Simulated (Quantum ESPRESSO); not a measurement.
Crystal: BAs.

```xyz
2
Lattice="0.0000 2.3885 2.3885 2.3885 0.0000 2.3885 2.3885 2.3885 0.0000" Properties=species:S:1:pos:R:3 pbc="T T T"
As    3.5827    3.5827    3.5827
B     0.0000    0.0000    0.0000
```

Program: Quantum ESPRESSO 7.5. Alike in all runs: task single point; potentials or basis SG15 PBE 1.2; no spin polarisation; cell as given; k mesh 4 × 4 × 4; cutoff (eV) 952; the mesh is coarse, so values aren't converged.

Question: Order these runs on this cell by their band gap on the k mesh, lowest first.
A. level PBE0; smearing fixed; SCF threshold 1e-07 Ry; q mesh for exact exchange 4 × 4 × 4; cutoff for exact exchange 1904.8 eV
B. level PBE; smearing fermi-dirac 0.05 eV; SCF threshold 4e-10 Ry
C. level PBE0-EpsX; smearing fixed; SCF threshold 1e-07 Ry; q mesh for exact exchange 4 × 4 × 4; cutoff for exact exchange 1904.8 eV; share of exact exchange 0.1021

Answer: B (1.43 eV), C (1.98 eV), A (2.79 eV).

Caveats: all runs use coarse meshes.

A k mesh can miss the band edges.

Wall-clock times with 2 atoms in the input: PBE single point, 2 s; PBE0-EpsX single point, 47 s; PBE0 single point, 57 s. They ran on one thread of Arm Neoverse V2. Launch command: `OMP_NUM_THREADS=1 pw.x -in pw.in > pw.out`. The times give a sense of scale, and aren't a controlled comparison. The hosts were shared with other jobs.
